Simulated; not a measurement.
Simulated. Plane-wave DFT: an element X is put into a periodic supercell of the crystal below and the atoms relax. X is one of the candidates, and is told by the neutral defect's formation energy over the elements (uncorrected), its moments where the run had spin, and its relaxed neighbours, eight at most.

```
cell
1.0
    -1.8996    1.8996    4.8489
     1.8996   -1.8996    4.8489
     1.8996    1.8996   -4.8489
Ti O
2 4
Direct
  0.0000 0.0000 0.0000
  0.7500 0.2500 0.5000
  0.9565 0.4565 0.5000
  0.2065 0.2065 0.0000
  0.5435 0.0435 0.5000
  0.7935 0.7935 0.0000
```

| quantity | value |
| --- | --- |
| host atoms in supercell | 30 |
| functional | PBE |
| wave cutoff | 420 eV |
| k mesh | 2, 2, 2 |
| k shift | 0.5, 0.5, 0.5 mesh steps |
| gaussian smearing | 0.02 eV |
| start displacement | 0 angstrom |
| electrons started on | no chosen atoms |
| candidate elements | Al, Cl, Cu, Nb, Hf, Pb |
| found formation energy | -0.896 eV |
| found largest move from host sites | 0.102 angstrom |

```
supercell vector  supercell times a (host cell vectors)  supercell times b (host cell vectors)  supercell times c (host cell vectors)
               A                                     -1                                      0                                     -2
               B                                      0                                     -2                                     -1
               C                                     -1                                      1                                      1
```

```csv
change element,change kind,change place a (host cell vectors),change place b (host cell vectors),change place c (host cell vectors)
X,on Ti,-1,-1,-1
```

```tsv
found neighbour element	found neighbour distance (angstrom)
O	2.029
O	2.029
O	2.029
O	2.029
O	2.105
O	2.105
```

Question: Which element is X?

Answer: Hf.

Caveats: the atoms kept the symmetry of the start, so a distorted state could lie lower; the supercell is small.

Timing: 4 timed runs behind this (inputs of 6 to 30 atoms) needed 1.9 to 40 s of wall time each, on 8 threads of Arm Neoverse V1. For example: PBE single point (30 atoms), 1.9 s; PBE cell relaxation (6 atoms), 13 s; PBE relaxation (30 atoms), 40 s. Launch command: `dft run input.yaml --threads 8 --pin off --max-ram 16384MiB --backend cpu --events-out ev --progress --plain --runs-dir out`. The times give a sense of scale, and aren't a controlled comparison. The machines were shared with other jobs. The program was a development build.
